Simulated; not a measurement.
# ZnO (zincite): the effect of functional

ZnO (zincite):

```
Zn O
1.0
     3.29207    0.00000    0.00000
    -1.64603    2.85101    0.00000
     0.00000    0.00000    5.27421
Zn O
2 2
Direct
  0.66667 0.33333 0.00000
  0.33333 0.66667 0.50000
  0.33333 0.66667 0.87901
  0.66667 0.33333 0.37901
```

The cell isn't the ideal one: volume scaled by 1.04.

Alike in all runs:

```yaml
Program: an electronic-structure code
Task: single point
Potentials_or_basis: all-electron LAPW, scalar-relativistic
Basis_error_allowed: 0.002 eV/atom
k_mesh: 9 × 9 × 5
Occupations: fermi-dirac, width 0.05 eV
Spin: no spin polarisation
```

| functional | cutoff | gap on the mesh (eV) | pressure (GPa) | largest force (eV/Å) |
| --- | --- | --- | --- | --- |
| LDA | 385 eV (chosen from the basis error) | 0.68 | -11.7 | 0.04 |
| PBEsol | 385 eV (chosen from the basis error) | ? | ? | ? |
| r2SCAN | 386 eV (chosen from the basis error) | 1.19 | -6.3 | 0.06 |

Question: What does the run with functional PBEsol give?

Answer: gap on the mesh 0.66 eV; pressure -6.5 GPa; largest force 0.05 eV/Å.

Wall-clock times with 4 atoms in the input: LDA single point, 12 s; r2SCAN single point, 14 s; PBEsol single point, 15 s. They ran on 2 threads of Intel Xeon 6975P-C (Granite Rapids). The times give a sense of scale, and aren't a controlled comparison. The hosts were shared, so the times are rough. The program was a development build.
